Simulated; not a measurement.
The calculation used DFT PBE, scalar-relativistic, plane waves, PAW. Settings: cutoff 420 eV, Γ-centred meshes spaced at most about 0.3 Å⁻¹, and about 0.25 Å⁻¹ or finer for metals (2π included), Gaussian smearing. Spin is collinear.

Each guess is relaxed in cell and atoms at zero pressure, on a coarse mesh first where it starts far from rest and then on a converged one. The steps can't lower the symmetry of the start, but it can rise. Energies are static (0 K, no zero-point motion).

This guess for ScCo₂ (collinear spin from parallel moments) isn't its lowest structure:

```
Sc Co
1.0
     3.18629    0.00000    0.00000
     0.00000    3.18629    0.00000
     0.00000    0.00000    4.76787
Sc Co
1 2
Direct
  0.00000 0.00000 0.00000
  0.50000 0.50000 0.50000
  0.50000 0.50000 0.00000
```

**Question.** What does it relax into?

**Answer.** P4/mmm at 16.1 Å³/atom → P4/mmm at 17.9 Å³/atom. Conventional cell: a = 3.504 Å, c = 4.378 Å. Around Sc lie 4 Co at 2.48 Å, 8 Co at 3.31 Å and 4 Sc at 3.50 Å; around Co on its first site lie 2 Co at 2.19 Å; Co on its second site has 2 Co at 2.19 Å and 4 Sc at 2.48 Å.

```
CELL_PARAMETERS angstrom
3.50405 0.00000 0.00000
0.00000 3.50405 0.00000
0.00000 0.00000 4.37847
ATOMIC_POSITIONS crystal
Sc 0.00000 0.00000 0.00000
Co 0.50000 0.50000 0.50000
Co 0.50000 0.50000 0.00000
```

**Question.** How far does this end lie above the lowest form of ScCo₂ relaxed in the same way, and what is that form?

**Answer.** It lies 0.90 eV/atom above the lowest of the 4 forms computed, a structure that the Crystallography Open Database (COD) lists, of the cubic Laves (C15) type. Space group Fd-3m (No. 227), cubic, a = 6.895 Å. Around Sc lie 12 Co at 2.86 Å and 4 Sc at 2.99 Å; Co is surrounded by 6 Co at 2.44 Å and 6 Sc at 2.86 Å. That form has 13.7 Å³/atom and no gap on its mesh, nor has the guess's end. Counting all near atoms (those within 1.25 times the shortest distance at each site; a plus sign parts nearer from farther groups; a slash parts the counts of unlike sites), the guess's end has Sc 4, Co 2/2+4 and the lowest form has Sc 16, Co 6+6.

Another magnetic order may lie lower. Some types were kept out of the candidates beforehand, so the set may lack a known form.
